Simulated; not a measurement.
Crystal: Ta2O5.

```
Ta O
1.0
     3.84141    0.00000    0.00000
     0.00000    3.86272    0.00000
    -1.81894    0.00000    6.52896
Ta O
2 5
Direct
  0.35047 0.00000 0.20869
  0.64953 0.00000 0.79131
  0.50000 0.00000 0.50000
  0.81024 0.00000 0.12938
  0.18976 0.00000 0.87062
  0.33788 0.50000 0.20167
  0.66212 0.50000 0.79833
```

The cell comes from a database or a generator and needn't be the stable form of this composition.

Program: an electronic-structure code. Alike in all runs: potentials or basis built-in PAW; cell as given; k mesh 7 × 7 × 4; smearing fermi-dirac 0.05 eV.

Question: Order these runs on this cell by their band gap on the k mesh, lowest first.
A. level r2SCAN+U; spin off; U Ta d U = 8 eV; cutoff (eV) 500; points for each segment of the path 10; hubbard projectors ortho-atomic (the default); double counting fll (the default)
B. level PBE; spin off; cutoff (eV) 600
C. level LDA; spin off; cutoff (eV) 420; points for each segment of the path 10
D. level r2SCAN; spin SOC, no magnetisation; cutoff (eV) 500; points for each segment of the path 10

Answer: C (2.18 eV), B (2.33 eV), D (2.72 eV), A (4.04 eV).

Caveats: the k mesh misses the band edges, so the gap on the mesh is wider than the one along the path (some runs); spin-orbit coupling is left out, which moves the levels of the heavy elements (some runs); odd divisions of the mesh miss points on the zone boundary, where band edges often lie, so the gap on the mesh can be too wide (some runs).

Wall times with 7 atoms in the input: PBE single point, 4.3 s; LDA band structure, 7.6 s; r2SCAN+U band structure, 17 s; r2SCAN band structure with spin-orbit coupling, 1.7 min. They ran on 4 threads of Arm Neoverse V2. Launch command: `dft run input.yaml --threads 4 --pin off --max-ram 11264MiB --backend cpu --events-out ev --progress --plain --runs-dir out`. Each time covers all that its run computed. The hosts were shared, so the times are rough. The program was a development build.
